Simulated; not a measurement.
LiPb, DFT, PBE, PAW with the program's default frozen-core files, scalar-relativistic, run on 1 thread of Intel(R) Xeon(R) Platinum 8259CL CPU @ 2.50GHz (Skylake/Cascade Lake) on a shared host.

The cell is COD entry 1523130, as deposited and not checked against the literature; nothing was relaxed. The listed cell was then made from it by scaling, straining or moving an atom.

Command: `dft run input.yaml --threads 1 --pin off --max-ram 2048MiB --backend cpu --events-out ev --progress --plain --runs-dir out`

```yaml
crystal:
  lattice:
    - [2.482703111, 1.420921808, 2.06267]
    - [-2.5042974568, 1.4583243122, 2.06267]
    - [0.0215943459, -2.8792461203, 2.06267]
  atoms:
    - { symbol: Li, position: [0.5, 0.5, 0.5] }
    - { symbol: Pb, position: [0.0, 0.0, 0.0] }
kpoints:
  mp_grid: { grid: [10, 10, 10] }
scf:
  occupations: { method: fermi_dirac, width: 0.03 }
hamiltonian:
  xc: pbe
  pseudopotentials: { kind: paw }
output:
  forces: true
  stress: true
  eigenvalues: true
  efg: { contact_densities: true }
  write_density: true
  write_potential: true
  elf: true
  volumetric_format: npy
```

(1) How large is the problem that the program sets up?

(2) About how long does it take, and how much memory does it use?

(3) And the same cell and mesh by all-electron LAPW, asked for forces, stress, eigenvalues, on the same hardware?

(4) And the same cell and mesh by crystal-made all-electron datasets, asked for forces, stress, eigenvalues, efg, on the same hardware?

Answers

(1) 504 irreducible k-points, 875 plane waves at Γ, 13 bands.

(2) 21 s of wall time for 6 SCF iterations, with a peak of 0.6 GiB. Times on shared machines scatter by tens of per cent.

(3) 71 s, peak memory 0.97 GiB.

(4) 48 s, peak memory 0.91 GiB.
